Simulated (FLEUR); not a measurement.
**MnPd under changes of volume**

One of the cells (14.837 Å³/atom); the others are scaled copies at fixed shape and fractional positions:

```
Pd Mn
1.0
     2.87700    0.00000    0.00000
     0.00000    2.87700    0.00000
     0.00000    0.00000    3.58500
Pd Mn
1 1
Direct
  0.50000 0.50000 0.50000
  0.00000 0.00000 0.00000
```

- Program: FLEUR MaX-R8.1 (later development tree)
- Functional: PBE
- Potentials or basis: all-electron
- Basis: FLAPW
- Kmax: 4.64 1/bohr
- k mesh: 9 × 9 × 8
- Occupations: fermi-dirac, width 0.05 eV
- Spin: collinear spin, ferromagnetic start
- Starting moments: [0.0, 4.0] μB

| volume (Å³/atom) | energy over the lowest point (meV/atom) | moment (μB per cell) |
| --- | --- | --- |
| 13.947 | 48.11 | 4.30 |
| 14.243 | 26.39 | 4.33 |
| 14.540 | 11.64 | 4.36 |
| 14.837 | 3.06 | 4.38 |
| 15.133 | 0.00 | 4.40 |
| 15.430 | ? | ? |
| 15.727 | 8.19 | 4.43 |

Problem. What does the run at 15.430 Å³/atom give?

Solution. Energy over the lowest point 1.90 meV/atom; moment 4.42 μB per cell.

Worked out: A Birch-Murnaghan fit of order 3 (a polynomial in V^(-2/3)) to the other rows has its minimum at 15.16 Å³/atom with B0 = V·E''(V) = 134 GPa and B' = 4.9 at fixed shape and positions, which overstates the stiffness. It gives 1.90 meV/atom at 15.430 Å³/atom, against the run's 1.90. A parabola through the other rows of the moment, of slope 0.0486 μB per Å³/atom there, gives 4.42 μB, against the run's 4.42.

Energies are extrapolated to zero smearing.

Run times: 7 timed runs behind this (PBE equation of state; inputs of 2 atoms) needed 2.6 to 3.4 min of wall time each (median 2.8 min), on one thread of Arm Neoverse V1. Launch command: `inpgen -f crystal.txt -profile fastHighL; fleur_MPI`. The hosts were shared with other jobs.
